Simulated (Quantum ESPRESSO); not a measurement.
# YAu (Pm-3m) in Quantum ESPRESSO: equation of state, part 2 of 2

Quantum ESPRESSO 7.5. The steps go on from the part before.

## 3. Single point, PBE, 21.64 Å³/atom

Input file pw.in:

```
&CONTROL
  calculation = 'scf'
  prefix = 'pwscf'
  outdir = './tmp'
  pseudo_dir = './pseudo'
  tprnfor = .true.
  tstress = .true.
  disk_io = 'nowf'
/
&SYSTEM
  ibrav = 0
  nat = 2
  ntyp = 2
  ecutwfc = 60
  ecutrho = 440
  nbnd = 22
  occupations = 'smearing'
  smearing = 'fd'
  degauss = 0.00367493
/
&ELECTRONS
  conv_thr = 4d-10
  electron_maxstep = 120
  mixing_beta = 0.5
/
ATOMIC_SPECIES
Au   196.9666 Au_ONCV_PBE-1.0.oncvpsp.upf
Y     88.9058 Y_pbe_v1.uspp.F.UPF
CELL_PARAMETERS angstrom
   3.5108995090    0.0000000000    0.0000000000
   0.0000000000    3.5108995090    0.0000000000
   0.0000000000    0.0000000000    3.5108995090
ATOMIC_POSITIONS crystal
Au     0.0000000000    0.0000000000    0.0000000000
Y      0.5000000000    0.5000000000    0.5000000000
K_POINTS automatic
8 8 8 0 0 0
```

Potentials or basis: SSSP 1.3 efficiency PBE.

Command:

```console
$ OMP_NUM_THREADS=1 pw.x -in pw.in > pw.out
```

It took 31 s on 1 thread of Arm Neoverse V1, shared host; peak memory 0.24 GiB.

The run converged. Its results:

```yaml
Free_energy: -4929.2783 eV
Pressure: 7.7 GPa
Band_gap_on_the_k_mesh: none (metal or under the smearing width)
```

## 4. Single point, PBE, 22.09 Å³/atom

Edit pw.in of step 3 so:

```diff
@@ -29,5 +29,5 @@
 CELL_PARAMETERS angstrom
-   3.5108995090    0.0000000000    0.0000000000
-   0.0000000000    3.5108995090    0.0000000000
-   0.0000000000    0.0000000000    3.5108995090
+   3.5351133742    0.0000000000    0.0000000000
+   0.0000000000    3.5351133742    0.0000000000
+   0.0000000000    0.0000000000    3.5351133742
 ATOMIC_POSITIONS crystal
```

Command:

```console
$ OMP_NUM_THREADS=1 pw.x -in pw.in > pw.out
```

Wall time 31 s (1 thread of Arm Neoverse V1, shared host); peak memory 0.25 GiB.

Results (log left out):

| Item | Value |
| --- | --- |
| Free energy | -4929.3148 eV |
| Pressure | 5.3 GPa |
| Band gap on the k mesh | none (metal or under the smearing width) |

## 5. Single point, PBE, 22.54 Å³/atom

Edit pw.in of step 4 so:

```diff
@@ -29,5 +29,5 @@
 CELL_PARAMETERS angstrom
-   3.5351133742    0.0000000000    0.0000000000
-   0.0000000000    3.5351133742    0.0000000000
-   0.0000000000    0.0000000000    3.5351133742
+   3.5590000000    0.0000000000    0.0000000000
+   0.0000000000    3.5590000000    0.0000000000
+   0.0000000000    0.0000000000    3.5590000000
 ATOMIC_POSITIONS crystal
```

Command:

```console
$ OMP_NUM_THREADS=1 pw.x -in pw.in > pw.out
```

Run time: 32 s. Hardware: 1 thread of Arm Neoverse V1, shared host; peak memory 0.25 GiB.

The run converged. Its results:

```
Free energy            : -4929.3389 eV
Pressure               : 3.2 GPa
Band gap on the k mesh : none (metal or under the smearing width)
```

## 6. Single point, PBE, 22.99 Å³/atom

Edit pw.in of step 5 so:

```diff
@@ -29,5 +29,5 @@
 CELL_PARAMETERS angstrom
-   3.5590000000    0.0000000000    0.0000000000
-   0.0000000000    3.5590000000    0.0000000000
-   0.0000000000    0.0000000000    3.5590000000
+   3.5825702233    0.0000000000    0.0000000000
+   0.0000000000    3.5825702233    0.0000000000
+   0.0000000000    0.0000000000    3.5825702233
 ATOMIC_POSITIONS crystal
```

Potentials or basis: SSSP 1.3 efficiency PBE.

Command:

```console
$ OMP_NUM_THREADS=1 pw.x -in pw.in > pw.out
```

Run time: 32 s. Hardware: 1 thread of Arm Neoverse V1, shared host; peak memory 0.25 GiB.

The run converged. Its results:

* Free energy: -4929.3517 eV
* Pressure: 1.3 GPa
* Band gap on the k mesh: none (metal or under the smearing width)

## 7. Single point, PBE, 23.44 Å³/atom

Edit pw.in of step 6 so:

```diff
@@ -29,5 +29,5 @@
 CELL_PARAMETERS angstrom
-   3.5825702233    0.0000000000    0.0000000000
-   0.0000000000    3.5825702233    0.0000000000
-   0.0000000000    0.0000000000    3.5825702233
+   3.6058343182    0.0000000000    0.0000000000
+   0.0000000000    3.6058343182    0.0000000000
+   0.0000000000    0.0000000000    3.6058343182
 ATOMIC_POSITIONS crystal
```

Command:

```console
$ OMP_NUM_THREADS=1 pw.x -in pw.in > pw.out
```

Wall time 35 s (1 thread of Arm Neoverse V1, shared host); peak memory 0.26 GiB.

It converged, with:

```
Free energy            : -4929.3544 eV
Pressure               : -0.4 GPa
Band gap on the k mesh : none (metal or under the smearing width)
```

## 8. Single point, PBE, 23.89 Å³/atom

Edit pw.in of step 7 so:

```diff
@@ -29,5 +29,5 @@
 CELL_PARAMETERS angstrom
-   3.6058343182    0.0000000000    0.0000000000
-   0.0000000000    3.6058343182    0.0000000000
-   0.0000000000    0.0000000000    3.6058343182
+   3.6288020350    0.0000000000    0.0000000000
+   0.0000000000    3.6288020350    0.0000000000
+   0.0000000000    0.0000000000    3.6288020350
 ATOMIC_POSITIONS crystal
```

Potentials or basis: SSSP 1.3 efficiency PBE.

Command:

```console
$ OMP_NUM_THREADS=1 pw.x -in pw.in > pw.out
```

pw.out:

```text
This program is part of the open-source Quantum ESPRESSO suite
     for quantum simulation of materials; please cite
[... 9 lines left out ...]
     --------------------
     sticks:   dense  smooth     PW     G-vecs:    dense   smooth      PW
     Sum        1649     885    277                50301    20197    3407

     Using Slab Decomposition

     bravais-lattice index     =            0
     lattice parameter (alat)  =       6.8574  a.u.
     unit-cell volume          =     322.4679 (a.u.)^3
     number of atoms/cell      =            2
     number of atomic types    =            2
     number of electrons       =        30.00
     number of Kohn-Sham states=           22
     kinetic-energy cutoff     =      60.0000  Ry
     charge density cutoff     =     440.0000  Ry
     scf convergence threshold =      4.0E-10
     mixing beta               =       0.5000
     number of iterations used =            8  plain     mixing
     Exchange-correlation= SLA  PW   PBE  PBE
[... 394 lines left out ...]
    15.4215  18.1963  19.3804  20.3407  20.3407  21.3693

          k =-0.5000-0.5000-0.5000 (  2512 PWs)   bands (ev):

   -91.8847 -43.1694 -43.1694 -43.1694 -28.8447  -8.9722  -8.9722  -8.9722
     9.4551   9.4551   9.4551  10.6753  10.6753  12.6984  12.6984  12.6984
    14.1652  19.4002  19.4002  20.8683  20.8683  20.8683

     the Fermi energy is    14.4095 ev

!    total energy              =    -362.30039287 Ry
     estimated scf accuracy    <          8.7E-12 Ry
     smearing contrib. (-TS)   =      -0.00109333 Ry
     internal energy E=F+TS    =    -362.29929953 Ry

     The total energy is F=E-TS. E is the sum of the following terms:
     one-electron contribution =    -150.49078241 Ry
     hartree contribution      =      83.75669284 Ry
     xc contribution           =     -47.25299399 Ry
     ewald contribution        =    -248.31221597 Ry

     convergence has been achieved in   9 iterations

     negative rho (up, down):  4.362E-02 0.000E+00

     Forces acting on atoms (cartesian axes, Ry/au):

     atom    1 type  1   force =     0.00000000    0.00000000    0.00000000
     atom    2 type  2   force =     0.00000000    0.00000000    0.00000000

     Total force =     0.000000     Total SCF correction =     0.000000

     Computing stress (Cartesian axis) and pressure

     negative rho (up, down):  4.362E-02 0.000E+00
          total   stress  (Ry/bohr**3)                   (kbar)     P=      -19.21
  -0.00013057   0.00000000   0.00000000          -19.21        0.00        0.00
   0.00000000  -0.00013057   0.00000000            0.00      -19.21        0.00
   0.00000000   0.00000000  -0.00013057            0.00        0.00      -19.21

=------------------------------------------------------------------------------=
   JOB DONE.
=------------------------------------------------------------------------------=
```

Run time: 37 s. Hardware: 1 thread of Arm Neoverse V1, shared host; peak memory 0.26 GiB.

Results:

| Property | Result |
| --- | --- |
| Free energy | -4929.3480 eV |
| Pressure | -1.9 GPa |
| Band gap on the k mesh | none (metal or under the smearing width) |

## 9. Equation of state, PBE

Potentials or basis: SSSP 1.3 efficiency PBE.

This step only gathers the single runs of the series.

Results:

| Item | Value |
| --- | --- |
| Equilibrium volume | 23.34 Å³/atom |
| Bulk modulus | 86 GPa |
| Pressure derivative of the bulk modulus | 4.4 |

Energy against volume, from the lowest point:
```csv
volume (Å³/atom),energy (meV/atom)
21.188,63.25
21.638,38.05
22.089,19.78
22.540,7.76
22.991,1.35
23.442,0.00
23.892,3.20
```

The run has no spin-orbit coupling, so splittings on Au are missing. PBE usually gives volumes a little too large and moduli too small.
